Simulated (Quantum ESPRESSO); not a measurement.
# CuPd (Skaergaardite) (Pm-3m) in Quantum ESPRESSO: convergence with number of bands

Aim: find how far number of bands must go before the results for CuPd (Skaergaardite) settle, at PBE. This setting moves, with any that are tied to it; all else stays.

Everything below comes from runs of Quantum ESPRESSO 7.5. Logs are shortened: lines on timing, memory, paths and dates and some standing lists are left out, and cuts for length are marked.

## (1) The structure

It takes space group Pm-3m (No. 221, cubic). The conventional cell has a = 2.988 Å, b = 2.988 Å, c = 2.988 Å, α = 90.00°, β = 90.00°, γ = 90.00°. Around Pd (site symmetry m-3m) lie 8 Cu at 2.59 Å. Cu (site symmetry m-3m) is surrounded by 8 Pd at 2.59 Å.

## (2) With number of bands 23

Contents of pw.in:

```
&CONTROL
  calculation = 'scf'
  prefix = 'pwscf'
  outdir = './tmp'
  pseudo_dir = './pseudo'
  tprnfor = .true.
  tstress = .true.
  disk_io = 'nowf'
/
&SYSTEM
  ibrav = 0
  nat = 2
  ntyp = 2
  ecutwfc = 92
  nbnd = 23
  occupations = 'smearing'
  smearing = 'mv'
  degauss = 0.00734986
/
&ELECTRONS
  conv_thr = 4d-10
  electron_maxstep = 120
  mixing_beta = 0.5
/
ATOMIC_SPECIES
Pd   106.4200 Pd.upf
Cu    63.5460 Cu.upf
CELL_PARAMETERS angstrom
   2.9880000000    0.0000000000    0.0000000000
   0.0000000000    2.9880000000    0.0000000000
   0.0000000000    0.0000000000    2.9880000000
ATOMIC_POSITIONS crystal
Pd     0.5000000000    0.5000000000    0.5000000000
Cu     0.0000000000    0.0000000000    0.0000000000
K_POINTS automatic
9 9 9 0 0 0
```

Potentials or basis: unnamed-code NC SR PBE.

Command:

```console
> OMP_NUM_THREADS=1 pw.x -in pw.in > pw.out
```

pw.out:

```text
[... set-up lines left out ...]
     Self-consistent Calculation

     iteration #  1     ecut=    92.00 Ry     beta= 0.50
     Davidson diagonalization with overlap
     ethr =  1.00E-02,  avg # of iterations =  3.0

     total energy              =    -650.22118068 Ry
     estimated scf accuracy    <       0.56293289 Ry

     iteration #  2     ecut=    92.00 Ry     beta= 0.50
     Davidson diagonalization with overlap
     ethr =  1.52E-03,  avg # of iterations =  2.0

     total energy              =    -650.31254636 Ry
     estimated scf accuracy    <       0.54736189 Ry

     iteration #  3     ecut=    92.00 Ry     beta= 0.50
     Davidson diagonalization with overlap
     ethr =  1.48E-03,  avg # of iterations =  2.0

     total energy              =    -650.41153921 Ry
     estimated scf accuracy    <       0.13941680 Ry

     iteration #  4     ecut=    92.00 Ry     beta= 0.50
     Davidson diagonalization with overlap
     ethr =  3.77E-04,  avg # of iterations =  1.5

     total energy              =    -650.43036844 Ry
     estimated scf accuracy    <       0.00181188 Ry

     iteration #  5     ecut=    92.00 Ry     beta= 0.50
     Davidson diagonalization with overlap
     ethr =  4.90E-06,  avg # of iterations =  2.8

     total energy              =    -650.43088759 Ry
     estimated scf accuracy    <       0.00048529 Ry

     iteration #  6     ecut=    92.00 Ry     beta= 0.50
     Davidson diagonalization with overlap
     ethr =  1.31E-06,  avg # of iterations =  2.0

     total energy              =    -650.43097261 Ry
     estimated scf accuracy    <       0.00001378 Ry

     iteration #  7     ecut=    92.00 Ry     beta= 0.50
     Davidson diagonalization with overlap
     ethr =  3.72E-08,  avg # of iterations =  2.0

     total energy              =    -650.43097552 Ry
     estimated scf accuracy    <       0.00000592 Ry

     iteration #  8     ecut=    92.00 Ry     beta= 0.50
     Davidson diagonalization with overlap
     ethr =  1.60E-08,  avg # of iterations =  1.6

     total energy              =    -650.43097645 Ry
     estimated scf accuracy    <       0.00000023 Ry

     iteration #  9     ecut=    92.00 Ry     beta= 0.50
     Davidson diagonalization with overlap
     ethr =  6.29E-10,  avg # of iterations =  2.0

     total energy              =    -650.43097647 Ry
     estimated scf accuracy    <       0.00000004 Ry

     iteration # 10     ecut=    92.00 Ry     beta= 0.50
     Davidson diagonalization with overlap
     ethr =  1.06E-10,  avg # of iterations =  1.0

     total energy              =    -650.43097647 Ry
     estimated scf accuracy    <          9.9E-09 Ry

     iteration # 11     ecut=    92.00 Ry     beta= 0.50
     Davidson diagonalization with overlap
     ethr =  2.68E-11,  avg # of iterations =  1.4

     End of self-consistent calculation

          k = 0.0000 0.0000 0.0000 (  2721 PWs)   bands (ev):

   -93.4823 -65.5297 -50.8613 -50.8613 -50.8613 -31.2273 -31.2273 -31.2273
    10.4571  13.7236  13.7236  15.8097  15.8097  15.8097  17.1435  17.1435
    18.1038  18.1038  18.1038  27.1809  27.1809  27.1809  34.2110

          k = 0.0000 0.0000 0.1111 (  2681 PWs)   bands (ev):

   -93.4823 -65.5290 -50.8622 -50.8612 -50.8612 -31.2381 -31.2265 -31.2265
    10.6940  13.8177  13.8420  15.8080  15.8080  15.8713  17.0466  17.1819
    17.8906  17.8906  18.0360  25.8375  27.6609  27.6609  34.0446

          k = 0.0000 0.0000 0.2222 (  2677 PWs)   bands (ev):

   -93.4821 -65.5273 -50.8645 -50.8610 -50.8610 -31.2656 -31.2245 -31.2245
    11.3737  14.0883  14.1383  15.8184  15.8184  16.0482  16.7679  17.2877
    17.3887  17.3887  17.8435  23.3956  28.9541  28.9541  33.6230

          k = 0.0000 0.0000 0.3333 (  2693 PWs)   bands (ev):

   -93.4820 -65.5253 -50.8671 -50.8608 -50.8608 -31.2967 -31.2223 -31.2223
    12.3875  14.4223  14.4958  15.8800  15.8800  16.3128  16.3494  16.8357
    16.8357  17.4397  17.5610  21.1076  30.7958  30.7958  33.1545

          k = 0.0000 0.0000 0.4444 (  2698 PWs)   bands (ev):

   -93.4819 -65.5241 -50.8689 -50.8606 -50.8606 -31.3169 -31.2208 -31.2208
    13.4547  14.3798  14.9283  15.9086  16.0318  16.0318  16.3917  16.3917
    16.5881  17.2740  17.6081  19.5763  32.8596  32.9832  32.9832

          k = 0.0000 0.1111 0.1111 (  2680 PWs)   bands (ev):

   -93.4822 -65.5283 -50.8622 -50.8621 -50.8611 -31.2377 -31.2369 -31.2257
    10.9249  13.9125  13.9552  15.6923  15.7957  16.0451  17.0386  17.1544
    17.5673  17.6810  18.1168  26.1065  26.4155  28.1010  34.1290

          k = 0.0000 0.1111 0.2222 (  2697 PWs)   bands (ev):

   -93.4821 -65.5266 -50.8645 -50.8619 -50.8609 -31.2646 -31.2352 -31.2237
    11.5827  14.1490  14.2655  15.6127  15.7793  16.3027  16.8382  17.0387
    17.2040  17.2546  18.0344  23.7319  27.4056  29.3071  33.8134

          k = 0.0000 0.1111 0.3333 (  2695 PWs)   bands (ev):

   -93.4820 -65.5246 -50.8671 -50.8617 -50.8607 -31.2955 -31.2328 -31.2214
    12.5473  14.4092  14.6287  15.6160  15.7840  16.4495  16.5406  16.6716
    16.7617  17.4288  17.8061  21.3660  28.9078  31.0556  33.2989
[... 133 lines left out ...]
          k = 0.2222 0.4444 0.4444 (  2672 PWs)   bands (ev):

   -93.4813 -65.5159 -50.8684 -50.8683 -50.8634 -31.3036 -31.3035 -31.2501
    13.5614  14.6179  14.7009  14.7336  16.3346  16.3354  17.0090  17.0692
    17.3936  17.9396  21.1975  22.0940  25.0035  26.0678  29.9965

          k = 0.3333 0.3333 0.3333 (  2674 PWs)   bands (ev):

   -93.4814 -65.5165 -50.8664 -50.8664 -50.8664 -31.2838 -31.2832 -31.2832
    14.0156  14.6805  14.6805  15.2473  15.4975  15.4975  17.0839  17.0839
    17.5426  17.5426  20.0812  25.1368  25.1368  25.8646  30.6588

          k = 0.3333 0.3333 0.4444 (  2667 PWs)   bands (ev):

   -93.4813 -65.5152 -50.8682 -50.8663 -50.8662 -31.3028 -31.2817 -31.2816
    13.9722  14.5466  14.6576  15.4202  15.4297  15.8238  17.0284  17.0646
    17.5108  17.8242  21.3721  23.1030  26.1711  26.9825  28.9941

          k = 0.3333 0.4444 0.4444 (  2677 PWs)   bands (ev):

   -93.4812 -65.5140 -50.8681 -50.8681 -50.8661 -31.3010 -31.3010 -31.2799
    13.9886  14.5169  14.5267  15.2471  15.8252  15.8543  17.0318  17.0323
    17.6776  17.9484  22.6809  23.8991  24.9943  26.3901  28.2623

          k = 0.4444 0.4444 0.4444 (  2677 PWs)   bands (ev):

   -93.4811 -65.5127 -50.8679 -50.8679 -50.8679 -31.2994 -31.2993 -31.2993
    14.2641  14.3952  14.3952  15.6193  15.6193  15.6316  17.0270  17.0270
    17.9595  17.9595  24.0872  25.0338  25.7885  25.7885  28.2117

     the Fermi energy is    18.1993 ev

!    total energy              =    -650.43097647 Ry
     estimated scf accuracy    <          2.2E-11 Ry
     smearing contrib. (-TS)   =       0.00016257 Ry
     internal energy E=F+TS    =    -650.43113905 Ry

     The total energy is F=E-TS. E is the sum of the following terms:
     one-electron contribution =    -288.38706824 Ry
     hartree contribution      =     168.37625293 Ry
     xc contribution           =     -89.07218876 Ry
     ewald contribution        =    -441.34813498 Ry

     convergence has been achieved in  11 iterations

     Forces acting on atoms (cartesian axes, Ry/au):

     atom    1 type  1   force =     0.00000000    0.00000000    0.00000000
     atom    2 type  2   force =     0.00000000    0.00000000    0.00000000

     Total force =     0.000000     Total SCF correction =     0.000000

     Computing stress (Cartesian axis) and pressure

          total   stress  (Ry/bohr**3)                   (kbar)     P=       43.41
   0.00029512   0.00000000   0.00000000           43.41        0.00        0.00
   0.00000000   0.00029512   0.00000000            0.00       43.41        0.00
   0.00000000   0.00000000   0.00029512            0.00        0.00       43.41

=------------------------------------------------------------------------------=
   JOB DONE.
=------------------------------------------------------------------------------=
```

It took 28 s on 1 thread of Arm Neoverse V2, shared host; peak memory 0.09 GiB.

What came out:

| Item | Value |
| --- | --- |
| Free energy | -8849.5643 eV |
| Pressure | 4.3 GPa |
| Band gap on the k mesh | none (metal or under the smearing width) |

## (3) With number of bands 24

pw.in, as its differences from that of step 2:

```diff
@@ -14,3 +14,3 @@
   ecutwfc = 92
-  nbnd = 23
+  nbnd = 24
   occupations = 'smearing'
```

Potentials or basis: unnamed-code NC SR PBE.

Command:

```console
> OMP_NUM_THREADS=1 pw.x -in pw.in > pw.out
```

Wall time 27 s (1 thread of Arm Neoverse V2, shared host); peak memory 0.09 GiB.

Results:

- Free energy: -8849.5643 eV
- Pressure: 4.3 GPa
- Band gap on the k mesh: none (metal or under the smearing width)

## (4) With number of bands 25

pw.in, as its differences from that of step 3:

```diff
@@ -14,3 +14,3 @@
   ecutwfc = 92
-  nbnd = 24
+  nbnd = 25
   occupations = 'smearing'
```

Command:

```console
> OMP_NUM_THREADS=1 pw.x -in pw.in > pw.out
```

Run time: 30 s. Hardware: 1 thread of Arm Neoverse V2, shared host; peak memory 0.1 GiB.

What came out:

```yaml
Free_energy: -8849.5643 eV
Pressure: 4.3 GPa
Band_gap_on_the_k_mesh: none (metal or under the smearing width)
```

## (5) With number of bands 27

pw.in, as its differences from that of step 4:

```diff
@@ -14,3 +14,3 @@
   ecutwfc = 92
-  nbnd = 25
+  nbnd = 27
   occupations = 'smearing'
```

Command:

```console
> OMP_NUM_THREADS=1 pw.x -in pw.in > pw.out
```

Wall time 33 s (1 thread of Arm Neoverse V2, shared host); peak memory 0.1 GiB.

The run converged. Its results:

```
Free energy            : -8849.5643 eV
Pressure               : 4.3 GPa
Band gap on the k mesh : none (metal or under the smearing width)
```

## (6) With number of bands 31

pw.in, as its differences from that of step 5:

```diff
@@ -14,3 +14,3 @@
   ecutwfc = 92
-  nbnd = 27
+  nbnd = 31
   occupations = 'smearing'
```

Potentials or basis: unnamed-code NC SR PBE.

Command:

```console
> OMP_NUM_THREADS=1 pw.x -in pw.in > pw.out
```

It took 38 s on 1 thread of Arm Neoverse V2, shared host; peak memory 0.1 GiB.

Results (log left out):

```yaml
Free_energy: -8849.5643 eV
Pressure: 4.3 GPa
Band_gap_on_the_k_mesh: none (metal or under the smearing width)
```

## (7) With number of bands 39

pw.in, as its differences from that of step 6:

```diff
@@ -14,3 +14,3 @@
   ecutwfc = 92
-  nbnd = 31
+  nbnd = 39
   occupations = 'smearing'
```

Command:

```console
> OMP_NUM_THREADS=1 pw.x -in pw.in > pw.out
```

It took 49 s on 1 thread of Arm Neoverse V2, shared host; peak memory 0.11 GiB.

The run converged. Its results:

| Property | Result |
| --- | --- |
| Free energy | -8849.5643 eV |
| Pressure | 4.3 GPa |
| Band gap on the k mesh | none (metal or under the smearing width) |

## (8) Result

```csv
number of bands,"energy less the tightest run, at zero smearing (meV/atom)",SCF cycles,CPU time (s),peak memory (GiB)
23,0.00,11,28,0.09
24,0.00,11,27,0.09
25,0.00,11,30,0.1
27,0.00,11,33,0.1
31,0.00,11,38,0.1
39,0.00,11,49,0.11
```

Against the tightest run, the energy stays within 1 meV/atom from 23 on. The tightest run that finished is the yardstick and may itself not be fully converged.
